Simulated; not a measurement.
Notes on AlCuTe₂

```xyz
8
Lattice="0.0000 5.9911 0.0000 5.9911 0.0000 0.0000 2.9955 2.9955 -5.9169" Properties=species:S:1:pos:R:3 pbc="T T T"
Te    4.4933    4.4933   -4.4377
Te    1.4978    4.4933   -1.4792
Te    7.4888    7.4888   -4.4377
Te    4.4933    1.4978   -1.4792
Cu    0.0000    0.0000    0.0000
Cu    2.9955    5.9911   -2.9584
Al    2.9955    2.9955    0.0000
Al    5.9911    2.9955   -2.9584
```

Single point with PBE, no spin polarisation. Cutoff 420 eV, PAW datasets, 5×5×5 Γ-centred k mesh, fermi-dirac filling (width 0.1 eV).

**Contacts.** Te–Cu at 2.58 Å: least valence density 0.39 e/Å³ and ELF 0.33 there. Both are smooth PAW fields, read partly inside the augmentation spheres.
**Forces.** The largest is on Te1 (and as large on other atoms): 0.54 eV/Å, components (-0.54, 0.00, 0.00). It makes 55° with the line to a nearest neighbour, Cu5 at 2.58 Å.
**Formation energy.** -0.32 eV an atom against the elements' usual phases (free molecules for gases, crystals otherwise, with no correction for O₂ or N₂), so it is bound against them; other compounds may still compete. Relaxing would lower it.
**Electronic structure.** The gap is 1.44 eV, direct at the points sampled. A semilocal functional usually gives too small a gap.
**Band edges.** Within 0.7 eV of the edges, the states project mainly on Te p (54 %) and Cu d (37 %) below the gap and on Al p (27 %), Te p (22 %) and Al s (21 %) above it.

Origin: a database entry at a rescaled volume. Caveats: no spin-orbit coupling, which can shift this gap by tenths of an eV.

The run behind this (8 atoms in its input) needed 3.2 min (wall time) on one thread (processor not recorded). The program was a development build.
